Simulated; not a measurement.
Crystal: CsCdF3.

```xyz
5
Lattice="4.4868 0.0000 0.0000 0.0000 4.4868 0.0000 0.0000 0.0000 4.4868" Properties=species:S:1:pos:R:3 pbc="T T T"
Cs    0.0000    0.0000    0.0000
Cd    2.2434    2.2434    2.2434
F     2.2434    2.2434    0.0000
F     2.2434    0.0000    2.2434
F     0.0000    2.2434    2.2434
```

The cell is a database's computed one.

* Program: an electronic-structure code
* Task: single point
* Functional: PBE
* Potentials or basis: built-in PAW
* Cutoff: 420 eV (not typed: the program's choice for these potentials)
* k mesh: 6 × 6 × 6
* Occupations: fermi-dirac, width 0.05 eV
* Spin: no spin polarisation

On this cell: pressure 2.6 GPa; largest force zero by symmetry; band gap on the k mesh 3.37 eV, indirect (least direct gap 4.48 eV).

The same run follows on a disturbed copy (atoms moved at random, drawn with an rms of 0.05 Å):

```
Cs Cd F
1.0
     4.48681    0.00000    0.00000
     0.00000    4.48681    0.00000
     0.00000    0.00000    4.48681
Cs Cd F
1 1 3
Direct
  0.99726 0.00089 0.99908
  0.49580 0.49417 0.51025
  0.50178 0.50288 0.99232
  0.49689 0.00167 0.48759
  0.01854 0.50760 0.50898
```

What does the disturbed cell give?

The energy moves by +14.5 meV/atom; pressure 3.2 GPa; largest force 0.946 eV/Å; band gap on the k mesh 3.37 eV, indirect (least direct gap 4.48 eV).

Forces on the atoms (eV/Å):
```
Cs   0.015 -0.014  0.042
Cd   0.705  0.232 -0.587
F    0.072 -0.009  0.597
F    0.090 -0.184  0.021
F   -0.882 -0.025 -0.074
```

Stress tensor (GPa, compression positive):
```
 3.61 -0.08  0.06
-0.08  2.76  0.08
 0.06  0.08  3.28
```

Caveats: spin-orbit coupling is left out, which moves the levels of the heavy elements.

A k mesh can miss the band edges.

Run times: of two timed runs behind this (PBE single point; inputs of 5 atoms), the shorter needed 1.8 s of wall time and the longer 13 s, on 2 threads of Intel Xeon at 2.7 GHz. Launch command: `dft run input.yaml --threads 2 --pin off --max-ram 5120MiB --backend cpu --events-out ev --progress --plain --runs-dir out`. The hosts were shared, so the times are rough. The program was a development build.
